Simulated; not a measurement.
## InTe: pressure against volume

InTe, Pm-3m, a = 3.883 Å. The structure is a COD entry; whether it is the stable form wasn't checked. The program: PBE, PAW, 420 eV, Γ-centred 12×12×12 mesh on 2 atoms, Gaussian smearing 0.10 eV; no spin polarisation. Symmetry fixes shape and atoms, so the cell is only scaled; pressure is positive in compression.

| V (Å³/atom) | P (GPa) |
| --- | --- |
| 25.763 | ? |
| 26.641 | 4.39 |
| 27.520 | 2.66 |
| 28.398 | 1.22 |
| 29.276 | 0.03 |
| 30.154 | -0.99 |
| 31.033 | -1.86 |
| 32.204 | -2.79 |

Problem. Take V0 = 29.276 Å³/atom, count pressures from its P0 = 0.03 GPa, fit the third-order Birch–Murnaghan form to the other rows, and predict the missing pressure.

Solution. With the Eulerian strain f = ½[(V0/V)^(2/3) − 1] and y = (P − P0)/[3f(1 + 2f)^(5/2)], the form is the line y = B0 + 1.5 B0 (B0′ − 4) f. Rows (f, y): 0.03245, 38.3; 0.02105, 37.6; 0.01025, 36.8; -0.00975, 36.6; -0.01906, 36.4; -0.03079, 35.8. Means f = 0.0006917, y = 36.917; Σ(Δf)² = 0.003005, ΣΔfΔy = 0.1054; the slope is their ratio. y = 36.89 + 35.08 f GPa, so B0 = 36.9 GPa and B0′ = 4 + 2 × (35.08)/(3 × 36.89) = 4.63. At V = 25.763, f = 0.04448, y = 38.45 and P = 6.38 GPa. The run gave 6.41 GPa, so the fit is 0.03 GPa too low, a small miss on the scale of the series.

Wall time of the runs with 2 atoms in the input, where recorded: PBE single point (7 runs), 3.6 to 5.1 s each; PBE cell relaxation, 14 s. They ran on one thread of Arm Neoverse V2. Each time covers all that its run computed. The hosts were shared with other jobs. The program was a development build.
